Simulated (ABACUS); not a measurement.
# TiRh (P4/mmm) in ABACUS: equation of state

Aim: energy against volume of TiRh in PBE, for its equilibrium volume and stiffness.

All numbers are computed with ABACUS 3.10.1; they aren't measurements. Logs are shortened: lines on timing, memory, paths and dates and some standing lists are left out, and cuts for length are marked.

## Step 1: Starting point

Symmetry: P4/mmm, No. 123, tetragonal system. The conventional cell has a = 2.988 Å, b = 2.988 Å, c = 3.350 Å, α = 90.00°, β = 90.00°, γ = 90.00°. Rh (site symmetry 4/mmm) has 8 Ti at 2.70 Å and 4 Rh at 2.99 Å as nearest neighbours. Ti (site symmetry 4/mmm) has 8 Rh at 2.70 Å and 4 Ti at 2.99 Å as nearest neighbours.

## Step 2: Equation of state, PBE, 14.06 Å³/atom (volume scaled by 0.94)

File INPUT:

```
INPUT_PARAMETERS
suffix              TiRh
calculation         scf
basis_type          pw
pseudo_dir          ./
symmetry            1
dft_functional      pbe
ecutwfc             89
pseudo_rcut         10
nspin               1
nbands              19
ks_solver           dav
smearing_method     fd
smearing_sigma      0.00367493
scf_thr             1e-08
scf_nmax            100
mixing_type         broyden
mixing_beta         0.7
cal_force           1
cal_stress          1
kpar                4
```

File STRU:

```
ATOMIC_SPECIES
Rh 102.9055 Rh.upf
Ti 47.8670 Ti.upf

LATTICE_CONSTANT
1.8897261246

LATTICE_VECTORS
2.9270032928 0.0000000000 0.0000000000
0.0000000000 2.9270032928 0.0000000000
0.0000000000 0.0000000000 3.2816134642

ATOMIC_POSITIONS
Direct

Rh
0.0
1
0.0000000000 0.0000000000 0.0000000000 1 1 1

Ti
0.0
1
0.5000000000 0.5000000000 0.5000000000 1 1 1
```

File KPT:

```
K_POINTS
0
Gamma
9 9 8 0 0 0
```

Potentials or basis: PseudoDojo NC SR 0.4.1 PBE standard, plane waves.

Run with:

```sh
OMP_NUM_THREADS=1 mpirun -np 4 abacus > log
```

running log:

```text
ABACUS v3.10.1

               Atomic-orbital Based Ab-initio Computation at UStc

 ------------------------------------------------------------------------------------

 READING GENERAL INFORMATION
                           global_out_dir = OUT.TiRh/
                           global_in_card = INPUT
                               pseudo_dir = ./
                              orbital_dir =
                                    DSIZE = 4
                                    GSIZE = 1

 READING UNITCELL INFORMATION
                                    ntype = 2
                  lattice constant (Bohr) = 1.88973
              lattice constant (Angstrom) = 1

 READING ATOM TYPE 1
                               atom label = Rh
                      L=0, number of zeta = 1
                      L=1, number of zeta = 1
                      L=2, number of zeta = 1
             number of atom for this type = 1

 READING ATOM TYPE 2
                               atom label = Ti
                      L=0, number of zeta = 1
                      L=1, number of zeta = 1
                      L=2, number of zeta = 1
             number of atom for this type = 1

                        TOTAL ATOM NUMBER = 2
DIRECT COORDINATES
    atom                   x                   y                   z     mag                  vx                  vy                  vz
taud_Rh1            0.0000000000        0.0000000000        0.0000000000  0.0000        0.0000000000        0.0000000000        0.0000000000
taud_Ti1            0.5000000000        0.5000000000        0.5000000000  0.0000        0.0000000000        0.0000000000        0.0000000000

                          Volume (Bohr^3) = 189.728
                             Volume (A^3) = 28.1147

 Lattice vectors: (Cartesian coordinate: in unit of a_0)
               +2.927                  +0                  +0
                   +0              +2.927                  +0
                   +0                  +0            +3.28161
 Reciprocal vectors: (Cartesian coordinate: in unit of 2 pi/a_0)
            +0.341646                  -0                  +0
                   -0           +0.341646                  -0
                   +0                  -0           +0.304728
 The esolver type has been set to : ksdft_pw

                PAO radial cut off (Bohr) = 10

 Read in pseudopotential file is Rh.upf
                     pseudopotential type = NC
          exchange-correlation functional = PBE
                 nonlocal core correction = 1
                        valence electrons = 17
                                     lmax = 2
                           number of zeta = 4
                     number of projectors = 6
                           L of projector = 0
[... 5 lines left out ...]
                PAO radial cut off (Bohr) = 10

 Read in pseudopotential file is Ti.upf
                     pseudopotential type = NC
          exchange-correlation functional = PBE
                 nonlocal core correction = 1
[... 171 lines left out ...]
 projector 2 L=0
 projector 3 L=1
 projector 4 L=1
 projector 5 L=2
 projector 6 L=2
      TOTAL NUMBER OF NONLOCAL PROJECTORS = 36

 Init Non-Local PseudoPotential table :
 Init Non-Local-Pseudopotential done.

                                     npwx = 2727

 Make real space PAO into reciprocal space.
       max mesh points in Pseudopotential = 1001
     dq(describe PAO in reciprocal space) = 0.01
                                    max q = 1136

 number of pseudo atomic orbitals for Rh is 4
WARNING: norm of atomic wavefunction # 3 of atomic type Rh is 0.999998, renormalized
WARNING: norm of atomic wavefunction # 4 of atomic type Rh is 0.999701, renormalized

 number of pseudo atomic orbitals for Ti is 4
WARNING: norm of atomic wavefunction # 3 of atomic type Ti is 0.999984, renormalized
WARNING: norm of atomic wavefunction # 4 of atomic type Ti is 0.999619, renormalized

 -------------------------------------------
 SELF-CONSISTENT
 -------------------------------------------
                                 init_chg = atomic

 PW ALGORITHM --------------- ION=   1  ELEC=   1--------------------------------

 Density error is 0.41558431086
                          Error Threshold = 0.01
----------------------------------------------------------
     Energy           Rydberg                 eV
----------------------------------------------------------
 E_KohnSham     -353.1693152667      -4805.1150463850
 E_Harris       -360.3249241094      -4902.4720993059
 E_Fermi        1.5330764554         20.8585752628
----------------------------------------------------------
[... 99 lines left out ...]
 Density error is 5.07959216008e-09
                          Error Threshold = 2.57327231637e-10
----------------------------------------------------------
     Energy           Rydberg                 eV
----------------------------------------------------------
 E_KohnSham     -353.3919581815      -4808.1442586467
 E_KS(sigma->0) -353.3912336787      -4808.1344012797
 E_Harris       -353.3919112466      -4808.1436200644
 E_band         -16.0152959185       -217.8992796476
 E_one_elec     -89.6248986869       -1219.4093048140
 E_Hartree      62.3391962133        848.1682772411
 E_xc           -55.4450830734       -754.3690558819
 E_Ewald        -270.6597236289      -3682.5144604579
 E_entropy(-TS) -0.0014490057        -0.0197147340
 E_descf        0.0000000000         0.0000000000
 E_exx          0.0000000000         0.0000000000
 E_Fermi        1.4737897043         20.0519376327
----------------------------------------------------------

 charge density convergence is achieved
 final etot is -4808.1442586 eV
 EFERMI = 20.051937633 eV

 STATE ENERGY(eV) AND OCCUPATIONS    NSPIN == 1
 1/19 kpoint (Cartesian) = 0.0000 0.0000 0.0000 (2727 pws)
       1       -58.9855     0.00308642
       2       -37.3039     0.00308642
       3       -26.8636     0.00308642
       4       -26.8233     0.00308642
       5       -26.8233     0.00308642
       6       -13.5123     0.00308642
[... 104 lines left out ...]
       6       -13.5094      0.0123457
[... 11 lines left out ...]
      18        22.1325    1.04662e-20
      19        22.9199    1.51575e-27

[... levels at 13 further k points ...]

------------------------------------------------------------------------------------------
 TOTAL-FORCE (eV/Angstrom)
------------------------------------------------------------------------------------------
                       Rh1         0.0000000000         0.0000000000         0.0000000000
                       Ti1         0.0000000000         0.0000000000         0.0000000000
------------------------------------------------------------------------------------------

----------------------------------------------------------------
 TOTAL-STRESS (KBAR)
----------------------------------------------------------------
       133.3527748404         0.0000000000        -0.0000000000
         0.0000000000       133.3527748404         0.0000000000
        -0.0000000000         0.0000000000       164.3860872864
----------------------------------------------------------------
 TOTAL-PRESSURE: 143.697212 KBAR

 --------------------------------------------
 !FINAL_ETOT_IS -4808.1442586467082947 eV
 --------------------------------------------
```

Run time: 23 s. Hardware: 4 MPI ranks of Intel Xeon Platinum 8259CL at 2.50GHz (Skylake/Cascade Lake), shared host; peak memory 0.36 GiB.

Results:

| Property | Result |
| --- | --- |
| Free energy | -4808.1443 eV |
| Pressure | 14.4 GPa |
| Band gap on the k mesh | none (metal or under the smearing width) |

## Step 3: Equation of state, PBE, 14.36 Å³/atom (volume scaled by 0.96)

INPUT is that of step 2.

Edit STRU of step 2 so:

```diff
@@ -8,5 +8,5 @@
 LATTICE_VECTORS
-2.9270032928 0.0000000000 0.0000000000
-0.0000000000 2.9270032928 0.0000000000
-0.0000000000 0.0000000000 3.2816134642
+2.9476166712 0.0000000000 0.0000000000
+0.0000000000 2.9476166712 0.0000000000
+0.0000000000 0.0000000000 3.3047241796
```

KPT is that of step 2.

Potentials or basis: PseudoDojo NC SR 0.4.1 PBE standard, plane waves.

Run with:

```sh
OMP_NUM_THREADS=1 mpirun -np 4 abacus > log
```

Run time: 23 s. Hardware: 4 MPI ranks of Intel Xeon Platinum 8259CL at 2.50GHz (Skylake/Cascade Lake), shared host; peak memory 0.36 GiB.

Results (log left out):

| Quantity | Value |
| --- | --- |
| Free energy | -4808.1885 eV |
| Pressure | 9.3 GPa |
| Band gap on the k mesh | none (metal or under the smearing width) |

## Step 4: Equation of state, PBE, 14.66 Å³/atom (volume scaled by 0.98)

INPUT is that of step 3.

Edit STRU of step 3 so:

```diff
@@ -8,5 +8,5 @@
 LATTICE_VECTORS
-2.9476166712 0.0000000000 0.0000000000
-0.0000000000 2.9476166712 0.0000000000
-0.0000000000 0.0000000000 3.3047241796
+2.9679457045 0.0000000000 0.0000000000
+0.0000000000 2.9679457045 0.0000000000
+0.0000000000 0.0000000000 3.3275161011
```

KPT is that of step 3.

Run with:

```sh
OMP_NUM_THREADS=1 mpirun -np 4 abacus > log
```

Run time: 24 s. Hardware: 4 MPI ranks of Intel Xeon Platinum 8259CL at 2.50GHz (Skylake/Cascade Lake), shared host; peak memory 0.36 GiB.

It converged, with:

| Quantity | Value |
| --- | --- |
| Free energy | -4808.2149 eV |
| Pressure | 4.8 GPa |
| Band gap on the k mesh | none (metal or under the smearing width) |

## Step 5: Equation of state, PBE, 14.95 Å³/atom

INPUT is that of step 4.

Edit STRU of step 4 so:

```diff
@@ -8,5 +8,5 @@
 LATTICE_VECTORS
-2.9679457045 0.0000000000 0.0000000000
-0.0000000000 2.9679457045 0.0000000000
-0.0000000000 0.0000000000 3.3275161011
+2.9880000000 0.0000000000 0.0000000000
+0.0000000000 2.9880000000 0.0000000000
+0.0000000000 0.0000000000 3.3500000000
```

KPT is that of step 4.

Run with:

```sh
OMP_NUM_THREADS=1 mpirun -np 4 abacus > log
```

It took 23 s on 4 MPI ranks of Intel Xeon Platinum 8259CL at 2.50GHz (Skylake/Cascade Lake), shared host; peak memory 0.4 GiB.

The run converged. Its results:

```
Free energy            : -4808.2252 eV
Pressure               : 0.7 GPa
Band gap on the k mesh : none (metal or under the smearing width)
```

## Step 6: Equation of state, PBE, 15.25 Å³/atom (volume scaled by 1.02)

INPUT is that of step 5.

Edit STRU of step 5 so:

```diff
@@ -8,5 +8,5 @@
 LATTICE_VECTORS
-2.9880000000 0.0000000000 0.0000000000
-0.0000000000 2.9880000000 0.0000000000
-0.0000000000 0.0000000000 3.3500000000
+3.0077886562 0.0000000000 0.0000000000
+0.0000000000 3.0077886562 0.0000000000
+0.0000000000 0.0000000000 3.3721860770
```

KPT is that of step 5.

Potentials or basis: PseudoDojo NC SR 0.4.1 PBE standard, plane waves.

Run with:

```sh
OMP_NUM_THREADS=1 mpirun -np 4 abacus > log
```

It took 24 s on 4 MPI ranks of Intel Xeon Platinum 8259CL at 2.50GHz (Skylake/Cascade Lake), shared host; peak memory 0.36 GiB.

Results (log left out):

```
Free energy            : -4808.2211 eV
Pressure               : -2.9 GPa
Band gap on the k mesh : none (metal or under the smearing width)
```

## Step 7: Equation of state, PBE, 15.55 Å³/atom (volume scaled by 1.04)

INPUT is that of step 6.

Edit STRU of step 6 so:

```diff
@@ -8,5 +8,5 @@
 LATTICE_VECTORS
-3.0077886562 0.0000000000 0.0000000000
-0.0000000000 3.0077886562 0.0000000000
-0.0000000000 0.0000000000 3.3721860770
+3.0273202986 0.0000000000 0.0000000000
+0.0000000000 3.0273202986 0.0000000000
+0.0000000000 0.0000000000 3.3940840028
```

KPT is that of step 6.

Run with:

```sh
OMP_NUM_THREADS=1 mpirun -np 4 abacus > log
```

It took 24 s on 4 MPI ranks of Intel Xeon Platinum 8259CL at 2.50GHz (Skylake/Cascade Lake), shared host; peak memory 0.4 GiB.

The run converged. Its results:

| Quantity | Value |
| --- | --- |
| Free energy | -4808.2041 eV |
| Pressure | -6.2 GPa |
| Band gap on the k mesh | none (metal or under the smearing width) |

## Step 8: Equation of state, PBE, 15.85 Å³/atom (volume scaled by 1.06)

INPUT is that of step 7.

Edit STRU of step 7 so:

```diff
@@ -8,5 +8,5 @@
 LATTICE_VECTORS
-3.0273202986 0.0000000000 0.0000000000
-0.0000000000 3.0273202986 0.0000000000
-0.0000000000 0.0000000000 3.3940840028
+3.0466031134 0.0000000000 0.0000000000
+0.0000000000 3.0466031134 0.0000000000
+0.0000000000 0.0000000000 3.4157029551
```

KPT is that of step 7.

Run with:

```sh
OMP_NUM_THREADS=1 mpirun -np 4 abacus > log
```

Wall time 24 s (4 MPI ranks of Intel Xeon Platinum 8259CL at 2.50GHz (Skylake/Cascade Lake), shared host); peak memory 0.4 GiB.

Results (log left out):

```yaml
Free_energy: -4808.1755 eV
Pressure: -9.1 GPa
Band_gap_on_the_k_mesh: none (metal or under the smearing width)
```

## Step 9: Equation of state, PBE

Potentials or basis: PseudoDojo NC SR 0.4.1 PBE standard, plane waves.

No new run: the results of the series are fitted here.

What came out:

```
Equilibrium volume                        : 15.01 Å³/atom
Bulk modulus at fixed shape and positions : 189 GPa
Pressure derivative of the bulk modulus   : 4.4
```

Energy against volume, from the lowest point:
```csv
volume (Å³/atom),energy (meV/atom)
14.057,40.47
14.356,18.35
14.656,5.16
14.955,0.00
15.254,2.04
15.553,10.53
15.852,24.83
```

Caveat: the cell was scaled at fixed shape and fractional positions, which overstates the stiffness of a crystal with free parameters, most of all of layers and chains.
